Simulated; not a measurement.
Runs of the program on NiS (Millerite). It takes space group R3m (No. 160, trigonal). The conventional cell has a = 9.619 Å, b = 9.619 Å, c = 3.150 Å, α = 90.00°, β = 90.00°, γ = 120.00°. Ni (site symmetry m) is surrounded by 5 S at 2.26 to 2.38 Å and 2 Ni at 2.53 Å. S (site symmetry m) has 5 Ni at 2.26 to 2.38 Å as nearest neighbours.

```tsv
task	level	cell	smearing	points for each segment of the path	gap on the mesh (eV)	pressure (GPa)	moment (μB)	relaxed volume (Å³/atom)	largest force (eV/Å)
band structure	PBE	as given	fermi-dirac 0.05 eV	14	none	-1.3	0.00	-	0.10
relaxation of cell and atoms	PBEsol+D3(BJ)	relaxed	fermi-dirac 0.05 eV	-	none	0.0	0.00	12.82	-
single point	PBE	as given	gaussian 0.012 eV	-	none	-1.4	0.00	-	0.10
relaxation of cell and atoms	BLYP	relaxed	fermi-dirac 0.05 eV	-	none	0.0	0.00	14.91	-
single point	PBE	as given	gaussian 0.011 eV	-	none	-1.4	0.00	-	0.10
relaxation of cell and atoms	PBE	relaxed	fermi-dirac 0.05 eV	-	-	0.0	0.00	(b)	0.01
relaxation of cell and atoms	PBEsol+D4	relaxed	fermi-dirac 0.05 eV	-	none	0.0	0.00	(a)	-
relaxation of cell and atoms	PBE+D4	relaxed	fermi-dirac 0.05 eV	-	-	0.0	0.00	13.41	0.01
```

Alike in all rows: potentials or basis built-in PAW; spin collinear, ferromagnetic start; k mesh 9 × 9 × 9; cutoff (eV) 420.

Question: Fill in the values left out.

Answer: (a) 12.95; (b) 13.86.

Caveats: the starting moments weren't kept; the plane-wave basis is chosen anew once the cell has moved, so the energies of steps on either side of that aren't comparable (some runs); the PAW data sets come from PBE, with cores solved anew for the run's functional, which leaves a small shift of forces and pressure (some runs); pairwise dispersion overbinds metals, which lowers pressure and volume (some runs).

A gap of «none» marks a metal or a gap under the smearing width.

Wall-clock times with 6 atoms in the input: PBE single point (2 runs), 16 to 27 s each; PBE band structure, 23 s; PBE cell relaxation, 49 s; BLYP cell relaxation, 2 min; PBE+D4 cell relaxation, 2 min; PBEsol+D4 cell relaxation, 2.8 min; PBEsol+D3(BJ) cell relaxation, 3 min. They ran on 2 threads of AMD EPYC 9R45 (Zen 5) or Intel Xeon Platinum 8488C (Sapphire Rapids). Each time covers all that its run computed. The hosts were shared, so the times are rough. The program was a development build.
